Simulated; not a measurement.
## Sensitivity of the gradients in KIO₃ to the input

Cell: an entry of the Crystallography Open Database (COD), its atoms then relaxed with PBE in this cell.

```yaml
crystal:
  lattice:
    - [3.16980, 1.83008, 2.64140]
    - [-3.16980, 1.83008, 2.64140]
    - [0.00000, -3.66017, 2.64140]
  atoms:
    - { symbol: K, position: [0.00391, 0.00391, 0.00391] }
    - { symbol: I, position: [0.50645, 0.50645, 0.50645] }
    - { symbol: O, position: [0.54649, 0.10156, 0.54649] }
    - { symbol: O, position: [0.54649, 0.54649, 0.10156] }
    - { symbol: O, position: [0.10156, 0.54649, 0.54649] }
```

Atom numbers follow the list; atoms alike are taken as one site, whose name carries the number of the first.

Reference run. Method: Kohn–Sham DFT, PBE, plane waves and PAW, scalar-relativistic, 420 eV cutoff, Γ-centred 4×4×4 k-points, Fermi–Dirac smearing 0.02 eV.

Task: The input is changed as follows: `accuracy`: not typed → high. What happens to V_zz (10²¹ V/m²) and η?

Result: 

```csv
site,atom,V_zz reference,η reference,V_zz changed,η changed
K,1,0.22,0.00,0.22,0.00
I,2,-48.7,0.00,-48.7,0.00
O,3,13.82,0.06,13.82,0.06
```

All printed values agree.

On the reference run: Without spin–orbit coupling the gradients at and beside I can be off by some per cent, at some sites by more.

Cost: of two timed runs behind this (inputs of 5 atoms), the shorter took 7.2 s of wall time and the longer 14 s, on one thread of Arm Neoverse V1. Launch command: `dft run input.yaml --threads 1 --pin off --max-ram 3072MiB --backend cpu --events-out ev --progress --plain --runs-dir out`. The hosts were shared, and the program was a development build.
